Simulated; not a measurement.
# 41K nuclear quadrupole resonance in K2Si4O9

Cell: a Materials Project structure (computed, not necessarily an observed phase), taken as it stands.

```cif
data_K2Si4O9
_symmetry_space_group_name_H-M 'P-1'
_symmetry_Int_Tables_number 2
_cell_length_a 4.9389
_cell_length_b 8.3464
_cell_length_c 12.1241
_cell_angle_alpha 71.141
_cell_angle_beta 89.681
_cell_angle_gamma 89.076
loop_
_atom_site_label
_atom_site_type_symbol
_atom_site_symmetry_multiplicity
_atom_site_Wyckoff_symbol
_atom_site_fract_x
_atom_site_fract_y
_atom_site_fract_z
K1 K 2 i 0.7426 0.5869 0.3476
K3 K 2 i 0.2366 0.9358 0.1388
Si5 Si 2 i 0.7161 0.1837 0.5540
Si6 Si 2 i 0.2051 0.4423 0.1460
Si7 Si 2 i 0.2107 0.1996 0.3993
Si11 Si 2 i 0.7063 0.6709 0.0631
O13 O 2 i 0.7142 0.6510 0.7191
O14 O 2 i 0.9019 0.2296 0.4344
O15 O 2 i 0.3940 0.6046 0.0927
O17 O 2 i 0.4038 0.2116 0.5033
O20 O 2 i 0.7595 0.6919 0.9246
O23 O 2 i 0.8935 0.5075 0.1407
O24 O 2 i 0.2433 0.0200 0.3764
O26 O 2 i 0.7681 0.2955 0.6331
O29 O 2 i 0.2489 0.1626 0.9073
```

One atom of each set is listed.

Method: Kohn–Sham DFT, r2SCAN, plane waves and PAW, scalar-relativistic, 500 eV cutoff, Γ-centred 5×3×2 k-points, Fermi–Dirac smearing 0.02 eV.

41K: I = 3/2, Q = 73.40 mb (year-2017 value). Static lattice, zero field.

Sites with a gradient: K1 (2 atoms; 5 O at 2.66–2.92 Å; also 2 O at 3.12–3.30 Å); K3 (2 atoms; 7 O at 2.67–3.18 Å).

(1) The simulated spectrum has lines at 1.88, 2.47 MHz. Sort them into the sets that belong together, and say which site each set most likely comes from.

## Answers

(1) For I = 3/2 there is one line, ν = (|C_Q|/2)(1 + η²/3)^½. K1: 2.47 MHz (|C_Q| = 4.58 MHz, η = 0.69). K3: 1.88 MHz (|C_Q| = 3.76 MHz, η = 0.11).

The sites follow from the calculation. Like point charges on the first shell alone (each adding as 1/d³) would give the same order.

Run time: the run behind this (30 atoms in its input) took 2.7 min of wall time on one thread of Intel Xeon Platinum 8375C (Ice Lake). The command was `dft run input.yaml --threads 1 --pin off --max-ram 2560MiB --backend cpu --events-out ev --progress --plain --runs-dir out`. The host was shared, so the time is rough. The program was a development build.
